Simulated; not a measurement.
## Trial inputs on Hg

All trials start from this input:

```yaml
crystal:
  lattice:
    - [3.4618096384, 0.0, 0.0]
    - [-1.7309048192, 2.9980150899, 0.0]
    - [0.0, 0.0, 5.48754828]
  atoms:
    - { symbol: Hg, position: [0.66666667, 0.33333333, 0.75] }
    - { symbol: Hg, position: [0.33333333, 0.66666667, 0.25] }
basis:
  ecutwfc: 420
kpoints:
  mp_grid: { grid: [6, 6, 4] }
hamiltonian:
  xc: pbe
scf:
  occupations: { method: gaussian, width: 0.1 }
output:
  forces: true
  stress: true
  eigenvalues: true
```

Command:

```bash
dft run input.yaml --threads 1 --pin off --max-ram 1331MiB --backend cpu --events-out ev --progress --plain --runs-dir out
```

The run converges in 6 SCF iterations on 21 irreducible k-points: pressure 1.17 GPa, no gap.

The inputs are trials, many of them unsound on purpose. Their numbers show the effect of the settings and aren't properties of the material. Each trial's input is given as a difference from the reference's; energies are extrapolated to zero smearing where there is one, and pressure is positive in compression.

Problem. Trial 1:

```diff
 basis:
-  ecutwfc: 420
+  ecutwfc: 360
+  ecutrho_ratio: 4
+  precision: f64
```

What happens?

Solution. The run converges in 6 SCF iterations on 21 irreducible k-points: energy 1.93 meV per atom above the reference, pressure 1.16 GPa, no gap. It warns that the cutoff lies under the recommended one, 420 eV for these potentials.

Problem. Trial 2:

```diff
 kpoints:
-  mp_grid: { grid: [6, 6, 4] }
+  mp_grid: { grid: [6, 6, 2] }
 hamiltonian:
+  hubbard: { sites: [{ species: Hg, l: f, u_eff: 5.0 }] }
 scf:
+  max_iter: 89
```

What happens?

Solution. The program refuses the input:

```text
Error: inconsistent input (hamiltonian.hubbard.sites[].l, hamiltonian.hubbard.sites[].shell): hamiltonian.hubbard: the Hg pseudopotential carries no l=3 pseudo-atomic shell — pick an l its table provides
```

Next try, with these keys changed back:

```diff
 hamiltonian:
-  hubbard: { sites: [{ species: Hg, l: f, u_eff: 5.0 }] }
```

The run converges in 6 SCF iterations on 14 irreducible k-points: energy 50.7 meV per atom above the reference, pressure 1.71 GPa, no gap.

Problem. Trial 3 (volume scaled):

```diff
 crystal:
   lattice:
-    - [3.4618096384, 0.0, 0.0]
-    - [-1.7309048192, 2.9980150899, 0.0]
-    - [0.0, 0.0, 5.48754828]
+    - [3.3705730949, 0.0, 0.0]
+    - [-1.6852865474, 2.9190019255, 0.0]
+    - [0.0, 0.0, 5.3429230724]
   atoms:
-    - { symbol: Hg, position: [0.33333333, 0.66666667, 0.25] }
+    - { symbol: Hg, position: [0.3333333333, 0.6666666667, 0.25], spin: 2.0 }
 scf:
+  lower_state_search: "off"
 output:
+  populations: true
+magnetization:
+  spin_polarized: true
+  magnetic_field: 1
```

How does this run end?

Solution. The run converges in 14 SCF iterations on 21 irreducible k-points: pressure 2.93 GPa, no gap, cell moment 0.00 μB (in the typed magnetic field). It warns that the starting moments were lost.

Time and hardware: 4 of the runs behind this (PBE single point; inputs of 2 atoms) needed 2.1 to 15 s of wall time each, on one thread (processor not recorded). The program was a development build.
